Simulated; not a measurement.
# Vibrations of NbIr (P4/mmm) by finite displacements

```xyz
2
Lattice="2.8399 0.0000 0.0000 0.0000 2.8399 0.0000 0.0000 0.0000 3.8584" Properties=species:S:1:pos:R:3 pbc="T T T"
Nb    1.4200    1.4200    1.9292
Ir    0.0000    0.0000    0.0000
```

The conventional cell has a = 2.840 Å, b = 2.840 Å, c = 3.858 Å, α = 90.00°, β = 90.00°, γ = 90.00°. Around Nb (atom 1) lie 8 Ir at 2.78 Å and 4 Nb at 2.84 Å. Around Ir (atom 2) lie 8 Nb at 2.78 Å and 4 Ir at 2.84 Å.

Level of theory, where no other is named: PBEsol, PAW on the program's default frozen-core files (fitted under PBE), scalar-relativistic. k mesh 14×14×10, Fermi-Dirac smearing of 0.080 eV, cutoff 420 eV. The cell was relaxed by PAW under this functional.

Atoms are displaced by 0.0025 Å in the smallest supercells that hold the wave vectors of a 2×2×2 mesh. Negative values stand for unstable modes.

Question: What are the phonon energies at the solved wave vectors, in THz?

Answer: 

```csv
q,point,modes (THz)
0.000 0.000 0.000,Gamma,"4.51 (×2), 6.24"
0.500 0.000 0.000,X,"3.40, 3.44, 3.63, 4.82, 5.36, 8.25"
0.500 0.500 0.000,M,"3.17, 3.95, 4.76 (×2), 7.52 (×2)"
0.000 0.000 0.500,Z,"2.72 (×2), 3.97, 4.50 (×2), 6.93"
0.500 0.000 0.500,R,"2.56, 3.14, 3.22, 3.51, 5.76, 7.29"
0.500 0.500 0.500,A,"3.96, 4.50, 4.78 (×2), 7.95 (×2)"
```

Question: Is the structure dynamically stable at these wave vectors?

Answer: Yes, no mode is unstable there; wave vectors off this mesh aren't tested.

Question: How do the optical zone-centre modes decompose, and which are active?

Answer: Point group 4/mmm: Γ_opt = Eu + A2u.

```tsv
label	THz	activity	mostly
Eu	4.51	IR	Nb (67 %)
A2u	6.24	IR	Nb (67 %)
```

In a metal the activity is that of symmetry alone; free carriers screen the infrared modes.

Question: The cell is scaled evenly to 30.652 and 31.586 Å³ (from 31.119), with free atoms relaxed and the shape held, so these aren't the values under hydrostatic pressure. What are the mode Grüneisen parameters γ = −d ln ω/d ln V?

Answer: For the highest mode, 282.1 cm⁻¹ in the small cell and 268.2 in the large one give γ ≈ 1.68. From the change of the dynamical matrix on each mode:

```csv
point,cm⁻¹,γ
Gamma,150.3,2.76
Gamma,208.1,2.76
X,113.3,1.59
X,114.8,2.35
X,121.0,2.88
X,160.7,2.44
X,178.7,2.32
X,275.1,1.69
M,105.7,3.77
M,131.7,4.14
M,158.9,1.97
M,250.8,1.93
Z,90.6,2.54
Z,132.5,2.46
Z,150.2,1.76
Z,231.2,1.83
R,85.2,2.84
R,104.8,1.85
R,107.5,3.04
R,117.1,1.70
R,192.2,3.13
R,243.2,2.05
A,132.2,2.53
A,150.2,2.94
A,159.4,2.35
A,265.2,1.67
```

Weighted by the modes' heat capacities at 300 K, the mean on this mesh is 2.37; it moves with the q mesh, and a coarse one overweights the zone boundary.

Limits of these numbers: frozen-core PAW files fitted under PBE, their cores solved anew for the functional of the run; responses of metals move with mesh and smearing; no spin-orbit coupling on heavy atoms.

Run time: one of the runs behind this, the PBEsol phonon run, needed 5.4 min of wall time on 2 threads of AMD EPYC 7R43 (Zen 3), with a peak memory of 1.4 GiB. Command: `dft run input.yaml --threads 2 --pin off --max-ram 6144MiB --backend cpu --events-out ev --progress --plain --runs-dir out`. The host was shared, and the program was a development build.
